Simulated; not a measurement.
Will it converge? Fe

The cell (1 atom) is Fe as an experimental structure (space group Im-3m). Source: COD entry 9013479; it may be a high-temperature, high-pressure or metastable form.

```
CELL_PARAMETERS angstrom
-1.44550 1.44550 1.44550
1.44550 -1.44550 1.44550
1.44550 1.44550 -1.44550
ATOMIC_POSITIONS crystal
Fe 0.00000 0.00000 0.00000
```

Site labels below count the atoms in this order, from 1.

Method: DFT, r2SCAN, PAW, plane waves, scalar-relativistic.

* Plane-wave cutoff: 500 eV
* k-point mesh: 11×11×11 (Γ-centred)
* Occupations: Gaussian smearing, 0.05 eV
* Valence electrons: 16
* Spin: collinear, starting moments Fe1 4.00 μB

Moments by site are taken inside atomic spheres; the rest lies between them.

The starting density is a sum of atomic densities. β is the mixing step of the charge; the magnetisation has a step of its own, which the program sets unless it is named.

r2SCAN tends to overstate moments and magnetic energies in itinerant metals. With one magnetic atom in the cell its copies can only be parallel; orders in a larger cell may lie lower. Only one magnetic start was run, with no search, so the state need not be the lowest.

Default run: converged in 12 iterations, spin-polarised, site moments Fe1 2.78 μB, total 2.61 μB per cell, no gap on the k-mesh. The search for lower states is off, and runs that name a mixer don't switch to direct minimisation.

What happens with iteration limit 10?

Not converged after 10 iterations. The run is cut off after 10 iterations, too early to settle (residual 3.6e-01 eV at the start, 1.2e-06 eV at the end).

Change to Anderson, β 0.5, history 8, no preconditioner (limit 100 iterations). Does it converge, and to what?

Converged in 12 iterations: the same free energy.

Outcome with Broyden, β 0.5, preconditioner Kerker scaled by the density of states (limit 100 iterations)?

Converged in 14 iterations: the same free energy.

Rank these settings by the iterations they needed, fewest first.
A. Anderson, β 0.5, history 8, no preconditioner
B. direct minimisation
C. Broyden, β 0.5, preconditioner Kerker scaled by the density of states
D. Broyden, β 0.3, history 3, no preconditioner

B (10), A (12), D (13), C (14).

Time and hardware: 6 timed runs behind this (1 unconverged or failed) lasted 1.9 to 4.2 s of wall time each (median 2.5 s), on 2 threads of Arm Neoverse V1. Launch command: `dft run input.yaml --threads 2 --pin off --max-ram 5120MiB --backend cpu --events-out ev --progress --plain --runs-dir out`. The hosts were shared, so the times are rough. The program was a development build.
